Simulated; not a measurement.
NaGdSe2 under changes of volume

One of the cells (26.032 Å³/atom); the others are scaled copies at fixed shape and fractional positions:

```
Gd Se Na
1.0
     2.08535    1.20398    6.91235
    -2.08535    1.20398    6.91235
     0.00000   -2.40796    6.91235
Gd Se Na
1 2 1
Direct
  0.00000 0.00000 0.00000
  0.25547 0.25547 0.25547
  0.74453 0.74453 0.74453
  0.50000 0.50000 0.50000
```

The cell comes from a database or a generator and needn't be the stable form of this composition.

```yaml
Program: an electronic-structure code
Functional: r2SCAN
Potentials_or_basis: built-in PAW
Cutoff: "500 eV (not typed: the program's choice for these potentials)"
k_mesh: 8 × 8 × 8
Occupations: fermi-dirac, width 0.05 eV
Spin: collinear spin, ferromagnetic start
Starting_moments: "[7.0, 0.0, 0.0, 0.0] μB"
```

| volume (Å³/atom) | energy over the lowest point (meV/atom) | pressure (GPa) | gap on the mesh (eV) | largest force (eV/Å) |
| --- | --- | --- | --- | --- |
| 24.471 | ? | ? | ? | ? |
| 24.991 | 8.53 | 2.6 | 1.85 | 0.230 |
| 25.512 | 2.27 | 1.3 | 1.89 | 0.104 |
| 26.032 | 0.00 | 0.1 | 1.93 | 0.013 |
| 26.553 | 1.31 | -0.9 | 1.96 | 0.122 |
| 27.074 | 5.87 | -1.9 | 1.99 | 0.224 |
| 27.594 | 13.35 | -2.7 | 2.02 | 0.319 |

Q: What does the run at 24.471 Å³/atom give?

A: Energy over the lowest point 19.19 meV/atom; pressure 4.0 GPa; gap on the mesh 1.81 eV; largest force 0.365 eV/Å.

Worked out: A Birch-Murnaghan fit of order 3 (a polynomial in V^(-2/3)) to the other rows has its minimum at 26.09 Å³/atom with B0 = V·E''(V) = 55 GPa and B' = 4.1 at fixed shape and positions, which overstates the stiffness. It gives 19.17 meV/atom at 24.471 Å³/atom, against the run's 19.19, and -dE/dV = 4.0 GPa, against 4.0. A straight line through the other rows of the gap, of slope 1.7 eV per unit of ln V, extrapolates to 1.82 eV, against the run's 1.81.

Energies are extrapolated to zero smearing.

Caveats: the magnetic or orbital state may not be the lowest; spin-orbit coupling is left out, which moves the levels of the heavy elements; a cell with one magnetic atom can't hold antiferromagnetic order, which such compounds often take; without U or exact exchange the f levels are misplaced, which can shift volumes; the PAW data sets come from PBE, with cores solved anew for the run's functional, which leaves a small shift of forces and pressure.

A mesh can miss the band edges.

Run times: 7 timed runs behind this (r2SCAN single point; inputs of 4 atoms) needed 85 s to 2.2 min of wall time each (median 91 s), on 2 threads of Intel Xeon at 2.5 GHz (Skylake/Cascade Lake). Launch command: `dft run input.yaml --threads 2 --pin off --max-ram 5632MiB --backend cpu --events-out ev --progress --plain --runs-dir out`. The hosts were shared, and the program was a development build.
